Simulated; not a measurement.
# K2PtCl4 (P4/mmm): one cell, many starting occupations (series 2), part 3 of 3

Task: map the metastable states of K2PtCl4 (P4/mmm) by varying the start. Cell and atoms stay fixed.

DFT LDA without U, plane waves, PAW, no spin–orbit coupling unless a run says so. Earlier steps stand in the parts before.

### Step 5. Random orbitals: fully mixed, one electron more

The input, input.yaml:

```yaml
crystal:
  lattice:
    - [7.02400022, 0.0, 0.0]
    - [0.0, 7.02400022, 0.0]
    - [0.0, 0.0, 4.14700013]
  atoms:
    - { symbol: K, position: [0.0, 0.5, 0.5] }
    - { symbol: K, position: [0.5, 0.0, 0.5] }
    - { symbol: Pt, position: [0.0, 0.0, 0.0], spin: 1.0 }
    - { symbol: Cl, position: [0.2323, 0.2323, 0.0] }
    - { symbol: Cl, position: [0.7677, 0.2323, 0.0] }
    - { symbol: Cl, position: [0.7677, 0.7677, 0.0] }
    - { symbol: Cl, position: [0.2323, 0.7677, 0.0] }
basis:
  ecutwfc: 420
  ecutrho_ratio: 4
kpoints:
  mp_grid: { grid: [3, 3, 5] }
hamiltonian:
  xc: lda
  hubbard:
    sites:
      - { site: 2, l: d, u_eff: 0.0, starting_ns: [{ spin: up, occupation_matrix: s2up }, { spin: down, occupation_matrix: s2down }] }
    occupation_matrices:
      s2up:
        matrix:
          - [0.97, 0.0, 0.0, 0.0, 0.0]
          - [0.0, 0.97, 0.0, 0.0, 0.0]
          - [0.0, 0.0, 0.97, 0.0, 0.0]
          - [0.0, 0.0, 0.0, 0.97, 0.0]
          - [0.0, 0.0, 0.0, 0.0, 0.97]
      s2down:
        matrix:
          - [0.49168, 0.28969, 0.00674, -0.26948, -0.26274]
          - [0.28969, 0.79456, -0.00408, 0.1632, 0.15912]
          - [0.00674, -0.00408, 0.96991, 0.0038, 0.0037]
          - [-0.26948, 0.1632, 0.0038, 0.81818, -0.14802]
          - [-0.26274, 0.15912, 0.0037, -0.14802, 0.82568]
    ns_hold: until_converged
scf:
  occupations: { method: gaussian, width: 0.05 }
  lower_state_search: "off"
  max_iter: 150
output:
  forces: true
  stress: true
  eigenvalues: true
  populations: true
  hubbard: { sites: [{ site: 2, l: d }] }
magnetization:
  spin_polarized: true
```

The typed matrices put 0.97 on the chosen orbitals and 0.02 on the others, and are held until the SCF converges, then released.

The run is started by

```bash
$ dft run input.yaml --threads 4 --pin off --max-ram 6144MiB --backend cpu --events-out ev --progress --plain --runs-dir out
```

The log of the run (excerpt; [...] marks lines left out):

```text
Warning: crystal.symmetry: narrowed to the stabiliser of the occupation matrices — unitary ops 16 → 2; lowered by the specified shell (site 2, l: d); largest admitted image defect 4.4e-16, smallest excluded 5.3e-1 — at a splitting's scale: the group the occupation matrices' own texture admits
Warning: RAYON_NUM_THREADS=4 ignored (pool sized by the plan → 4); use --threads N
K: projections on atomic orbitals take those of the free atom [Ne] 3s2 3p6 4s1, of charge +0.00 (hamiltonian.pseudopotentials.projection_atoms); the dataset's partial waves leave at most 2.3e-7 of an orbital's norm unspanned inside its sphere
[...]
WARN: the starting moments were not kept: the SCF closed with an absolute magnetisation of 1.9e-6 μB, where they sum to 1 μB in size (1 site). That is at most 0.1 of that sum. Measured as dr2_m measures the in/out step, that magnetisation stands 4.6e-13 eV from none, at or under the [...]
  spilling = 0.004597 (of n_electrons = 64.000000)
--- Occupation matrices: 1 shell (run DFT+U table (all-electron-ortho-atomic); ε = 2.00e-2, provisional) ---
  Pt2 d_5D: site group D4h (4/mmm)
  Pt2 d_5D up     Tr n = 4.4158  λ = 0.521 0.926 0.986 0.991 0.991  [xy 1.00 B2g(1.00) | z2 1.00 A1g(1.00) | 3× xz 0.33 Eg(0.67)]
  Pt2 d_5D dn     Tr n = 4.4158  λ = 0.521 0.926 0.986 0.991 0.991  [xy 1.00 B2g(1.00) | z2 1.00 A1g(1.00) | 3× xz 0.33 Eg(0.67)]
  specified occupation → Pt2 d_5D up: matrix, ‖Δ‖_F = 0.4526, Tr Δ = +0.4342, displaced = 0.2757, d_λ = 0.4526; orbital distance = 0.0000
  specified occupation → Pt2 d_5D dn: matrix, ‖Δ‖_F = 0.9738, Tr Δ = -0.5158, displaced = 0.6681, d_λ = 0.5039; orbital distance = 1.3024
  Tr n, λ and their labels are of the run-group-symmetrised matrices; stabiliser: 32 of 32 elements of G0×{1,Θ} (closed), max defect 2.9e-6 at τ = 4.2e-3
```

Run time: 23 s. Hardware: 4 threads of Arm Neoverse V1, shared host; peak memory 0.75 GiB.

End state: a gap on the mesh of 1.99 eV, pressure -2.4 GPa, no moment over 0.05 μB in any sphere, largest force component 0.24 eV/Å, 2 symmetry operations imposed. The program reports that the typed filling wasn't kept.

How the shells are filled (orbitals counted by the eigenvalues of the occupation matrices):

| shell | channel | electrons | over 0.8 | 0.2 to 0.8 | under 0.2 |
| --- | --- | --- | --- | --- | --- |
| Pt 5d (atom 3) | up | 4.42 | 4 | 1 | 0 |
| Pt 5d (atom 3) | down | 4.42 | 4 | 1 | 0 |

### Step 6. Random orbitals: drawn by pairs, first filling

input.yaml: that of step 5 with these lines changed.

```diff
@@ -8,3 +8,3 @@
     - { symbol: K, position: [0.5, 0.0, 0.5] }
-    - { symbol: Pt, position: [0.0, 0.0, 0.0], spin: 1.0 }
+    - { symbol: Pt, position: [0.0, 0.0, 0.0], spin: 2.0 }
     - { symbol: Cl, position: [0.2323, 0.2323, 0.0] }
@@ -33,7 +33,7 @@
         matrix:
-          - [0.49168, 0.28969, 0.00674, -0.26948, -0.26274]
-          - [0.28969, 0.79456, -0.00408, 0.1632, 0.15912]
-          - [0.00674, -0.00408, 0.96991, 0.0038, 0.0037]
-          - [-0.26948, 0.1632, 0.0038, 0.81818, -0.14802]
-          - [-0.26274, 0.15912, 0.0037, -0.14802, 0.82568]
+          - [0.25587, 0.0, 0.0, 0.0, 0.41042]
+          - [0.0, 0.97, 0.0, 0.0, 0.0]
+          - [0.0, 0.0, 0.73413, 0.41042, 0.0]
+          - [0.0, 0.0, 0.41042, 0.25587, 0.0]
+          - [0.41042, 0.0, 0.0, 0.0, 0.73413]
     ns_hold: until_converged
```

The typed matrices put 0.97 on the chosen orbitals and 0.02 on the others, and are held until the SCF converges, then released.

The run is started by

```bash
$ dft run input.yaml --threads 4 --pin off --max-ram 6144MiB --backend cpu --events-out ev --progress --plain --runs-dir out
```

The log of the run (excerpt; [...] marks lines left out):

```text
Warning: crystal.symmetry: narrowed to the stabiliser of the occupation matrices — unitary ops 16 → 2; lowered by the specified shell (site 2, l: d); largest admitted image defect 4.4e-16, smallest excluded 4.1e-1 — at a splitting's scale: the group the occupation matrices' own texture admits
Warning: RAYON_NUM_THREADS=4 ignored (pool sized by the plan → 4); use --threads N
K: projections on atomic orbitals take those of the free atom [Ne] 3s2 3p6 4s1, of charge +0.00 (hamiltonian.pseudopotentials.projection_atoms); the dataset's partial waves leave at most 2.3e-7 of an orbital's norm unspanned inside its sphere
[...]
WARN: the starting moments were not kept: the SCF closed with an absolute magnetisation of 2.1e-6 μB, where they sum to 2 μB in size (1 site). That is at most 0.1 of that sum. Measured as dr2_m measures the in/out step, that magnetisation stands 7.9e-13 eV from none, at or under the [...]
  spilling = 0.004597 (of n_electrons = 64.000000)
--- Occupation matrices: 1 shell (run DFT+U table (all-electron-ortho-atomic); ε = 2.00e-2, provisional) ---
  Pt2 d_5D: site group D4h (4/mmm)
  Pt2 d_5D up     Tr n = 4.4158  λ = 0.521 0.926 0.986 0.991 0.991  [xy 1.00 B2g(1.00) | z2 1.00 A1g(1.00) | 3× xz 0.33 Eg(0.67)]
  Pt2 d_5D dn     Tr n = 4.4158  λ = 0.521 0.926 0.986 0.991 0.991  [xy 1.00 B2g(1.00) | z2 1.00 A1g(1.00) | 3× xz 0.33 Eg(0.67)]
  specified occupation → Pt2 d_5D up: matrix, ‖Δ‖_F = 0.4526, Tr Δ = +0.4342, displaced = 0.2757, d_λ = 0.4526; orbital distance = 0.0000
  specified occupation → Pt2 d_5D dn: matrix, ‖Δ‖_F = 1.3300, Tr Δ = -1.4658, displaced = 1.1074, d_λ = 1.0361; orbital distance = 1.4142
  Tr n, λ and their labels are of the run-group-symmetrised matrices; stabiliser: 32 of 32 elements of G0×{1,Θ} (closed), max defect 7.0e-6 at τ = 4.2e-3
```

It took 22 s on 4 threads of Arm Neoverse V1, shared host; peak memory 0.76 GiB.

It ends with a gap on the mesh of 1.99 eV, pressure -2.4 GPa, no moment over 0.05 μB in any sphere, largest force component 0.24 eV/Å, 2 symmetry operations imposed. The program reports that the typed filling wasn't kept.

The shells' filling, with natural orbitals sorted by occupation:

| shell | channel | electrons | over 0.8 | 0.2 to 0.8 | under 0.2 |
| --- | --- | --- | --- | --- | --- |
| Pt 5d (atom 3) | up | 4.42 | 4 | 1 | 0 |
| Pt 5d (atom 3) | down | 4.42 | 4 | 1 | 0 |

### Step 7. The states in order of energy

What follows sums up all 3 parts.

Energies count from the lowest free state and have the smearing extrapolated to zero.

| start | energy (meV/atom) | gap (eV) | pressure (GPa) | largest moment (μB) | SCF cycles | time |
| --- | --- | --- | --- | --- | --- | --- |
| from atoms, symmetry kept, no search (earlier series) | 0.0 | 1.99 | -2.4 | 0.00 | 14 | 4.4 s |
| random orbitals: fully mixed, first filling | 0.0 | 1.99 | -2.4 | 0.00 | 27 | 24 s |
| random orbitals: drawn by pairs, first filling | 0.0 | 1.99 | -2.4 | 0.00 | 24 | 22 s |
| random orbitals: single harmonics, first filling | 0.0 | 1.99 | -2.4 | 0.00 | 27 | 11 s |
| random orbitals: single harmonics, second filling | 0.0 | 1.99 | -2.4 | 0.00 | 24 | 12 s |
| random orbitals: fully mixed, one electron more | 0.0 | 1.99 | -2.4 | 0.00 | 30 | 23 s |

The 6 free runs end within about 1 meV/atom of each other. The lowest state found need not be the ground state, and the geometry wasn't relaxed for any of them. Spin–orbit coupling is left out.
